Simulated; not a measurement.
VPt2: strain energy, fitted

VPt2, Immm, a = 2.707 Å, b = 3.784 Å, c = 8.300 Å. The structure is a COD entry; whether it is the stable form wasn't checked. The program: PBEsol, PAW, 420 eV, Γ-centred 14×10×4 mesh on 6 atoms, Gaussian smearing 0.10 eV; no spin polarisation. Series: equal strain along all axes, cell held, atoms relaxed; x is the strain in per cent. y is the free energy over the unstrained cell, V0 = 14.174 Å³/atom.

```tsv
x (%)	y (meV/atom)
-6.0	?
-4.0	207.86
-2.0	47.87
0.0	0.00
2.0	41.01
4.0	151.55
6.0	315.46
```

Q: Fit y = c2 x² + c3 x³ to the other rows, turn c2 into a modulus, and predict the missing energy.

A: Least squares on the rows shown. y = 11.271 x² − 0.42136 x³. In eV per unit strain² c2 is 112.7; the stiffness is B for this strain (E = 9/2 B V0 ε², shape held): 2 × 112.7 × 160.2 / (9 × 14.174) = 283 GPa. At x = -6.0 the fit asked for gives 496.77 meV/atom. The run gave 507.86 meV/atom, so the fit is 11.09 meV/atom too low, 2.2 % of the span of the series, against an rms of 1.00 meV/atom on the fitted rows. The row lies outside the fitted range. With a term in x⁴ added, a fit to the same known rows predicts 505.54 meV/atom, so most of the miss is curvature that the known rows already hold.

Spin–orbit coupling is left out, which can shift energies with elements as heavy as these.

Wall times with 6 atoms in the input, where recorded: PBEsol single point, 34 s; PBEsol relaxation (6 runs), 1.8 to 3.1 min each. They ran on one thread of Arm Neoverse V1. Launch command: `dft run input.yaml --threads 1 --pin off --max-ram 2560MiB --backend cpu --events-out ev --progress --plain --runs-dir out`. Each time covers all that its run computed. The hosts were shared, so the times are rough. The program was a development build.
